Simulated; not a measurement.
B in its lowest state found on the top face of a (010) slab of TiAl₂ (Cmmm (No. 65)), 4 planes, outer planes Al (top) and Al (bottom); 1 a cell of 15.76 Å², its atoms last:

```xyz
9
Lattice="3.9333 0.0000 0.0000 0.0000 4.0077 0.0000 0.0000 0.0000 25.0747" Properties=species:S:1:pos:R:3 pbc="T T T"
Al    1.9666    0.0000    8.5000
Al    0.0000    2.0039    8.5000
Ti    0.0000    0.0000   10.3956
Al    1.9666    2.0039   10.6007
Al    0.0000    2.0039   12.4963
Ti    1.9666    0.0000   12.6546
Al    0.0000    0.0000   14.7157
Al    1.9666    2.0039   14.7403
B     1.9666    0.0000   15.2012
```

These are results of DFT PBE, scalar-relativistic, plane waves, PAW, not measurements. Plane waves to 420 eV, a k mesh through Γ of 7×7×1 on the computed 9-atom cell and Gaussian smearing (0.10 eV); no spin polarisation. The cell repeats along c with a dipole correction in the vacuum.

The clean top face has a work function of 4.34 eV. Adsorption changes the slab's dipole along +c by Δp = -0.0761 e·Å a cell (-0.37 D an adsorbate).

Problem. What change of work function does the Helmholtz equation give?

Solution. A sheet of dipoles makes a step in an electron's potential energy of −e·Δp/(ε0·A), and e/ε0 = 180.95 eV·Å for Δp in e·Å: −180.95 × (-0.0761)/15.76 = +0.87 eV. This is the change of φ(top) − φ(bottom). If the bottom face is unmoved, φ(top) becomes 5.22 eV.

Problem. How does that compare with the calculation?

Solution. φ(top) changes by +0.85 eV and φ(bottom) by -0.02 eV, so their difference changes by +0.87 eV. The bottom face hardly moves.

Problem. What does the sign say about the electrons?

Solution. The change of dipole points into the surface (negative end outward), so the work function rises. Δp also holds the adsorbate's own dipole and the moves of the surface atoms, so it isn't a charge transfer alone.

Wall times, where recorded: PBE relaxation (4 runs, 8 to 9 atoms), 13 to 97 s each on 2 threads of Intel Xeon 6975P-C (Granite Rapids); PBE single point, 2.4 min on 4 threads (processor not recorded); PBE cell relaxation (6 atoms), 4.3 min on one thread of Intel Xeon at 2.5 GHz (Skylake/Cascade Lake). Launch command of the longest: `dft run input.yaml --threads 1 --pin off --max-ram 2560MiB --backend cpu --events-out ev --progress --plain --runs-dir out`. This isn't a like-for-like benchmark. Some hosts were shared, so the times are rough. The program was a development build.
